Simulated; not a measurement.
## BaSn (Cmcm) under several functionals

Plane-wave DFT with scalar-relativistic PAW potentials. The same structure was relaxed (cell and atoms, symmetry kept) in separate runs at each level. No spin polarisation.

**Question.** How do the levels PBE, PBEsol, r2SCAN compare?

**Answer.**
| level | cutoff (eV) | k mesh | V (Å³/atom) | a (Å) | b (Å) | c (Å) | B0 (GPa) |
| --- | --- | --- | --- | --- | --- | --- | --- |
| PBEsol | 420 | 10×10×10 | 38.096 | 5.267 | 12.492 | 4.632 | 31 |
| r2SCAN | 500 | 8×8×10 | 39.953 | 5.374 | 12.635 | 4.707 | – |
| PBE | 420 | 8×8×10 | 40.263 | 5.361 | 12.717 | 4.725 | – |

The usual order of volumes, PBEsol < PBE, holds here (38.096, 40.263 Å³/atom). As a rule PBEsol, built on the gradient expansion of slowly varying densities, lies between LDA and PBE; PBE's stronger gradient term for exchange weakens bonds. r2SCAN lies 0.8 % under PBE in volume.

Timing: 10 of the runs behind this (inputs of 4 atoms) took 52 s to 4.2 min of wall time each (median 55 s), on one thread of AMD EPYC 9R45 (Zen 5) or Arm Neoverse V1 (where recorded). Some hosts were shared with other jobs. The program was a development build.
